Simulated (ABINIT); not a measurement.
LaN:

```
La N
1.0
     4.45848    0.00000    0.00000
     0.00000    4.45848    0.00000
     0.00000    0.00000    3.75611
La N
2 2
Direct
  0.00000 0.50000 0.73851
  0.50000 0.00000 0.26149
  0.00000 0.00000 0.00000
  0.50000 0.50000 0.00000
```

The cell comes from a database or a generator and needn't be the stable form of this composition.

```yaml
Program: ABINIT 10.8.3 (patched build)
Task: single point
Functional: PBE
Potentials_or_basis: JTH PAW PBE v2.0
Cutoff: 707 eV
k_mesh: 6 × 6 × 7
Occupations: fermi-dirac, width 0.05 eV
Spin: no spin polarisation
```

On this cell: pressure 0.8 GPa; largest force 0.042 eV/Å; band gap on the k mesh 1.68 eV, indirect (least direct gap 1.94 eV).

The same run follows on a disturbed copy (atoms moved at random, drawn with an rms of 0.05 Å):

```
CELL_PARAMETERS angstrom
4.45848 0.00000 0.00000
0.00000 4.45848 0.00000
0.00000 0.00000 3.75611
ATOMIC_POSITIONS crystal
La 0.99752 0.51356 0.73034
La 0.49112 0.00107 0.26197
N 0.00232 0.00734 0.00886
N 0.49453 0.48847 0.01538
```

Problem. What does the disturbed cell give?

Solution. The energy moves by +15.2 meV/atom; pressure 0.2 GPa; largest force 0.683 eV/Å; band gap on the k mesh 1.67 eV, indirect (least direct gap 1.91 eV).

Forces on the atoms (eV/Å):
```
La  -0.079 -0.473  0.454
La   0.237  0.170  0.220
N   -0.228 -0.270 -0.309
N    0.070  0.574 -0.365
```

Stress tensor (GPa, compression positive):
```
 0.15  0.12  0.52
 0.12  0.74  0.50
 0.52  0.50 -0.39
```

Caveats: spin-orbit coupling is left out, which moves the levels of the heavy elements; an odd mesh through Γ misses points on the zone boundary, where band edges often lie.

Timing: of two timed runs behind this (PBE single point; inputs of 4 atoms), the shorter took 2.5 min of wall time and the longer 9.3 min, on one thread of Arm Neoverse V1. Launch command: `abinit run.abi > log 2>&1`. The hosts were shared, so the times are rough.
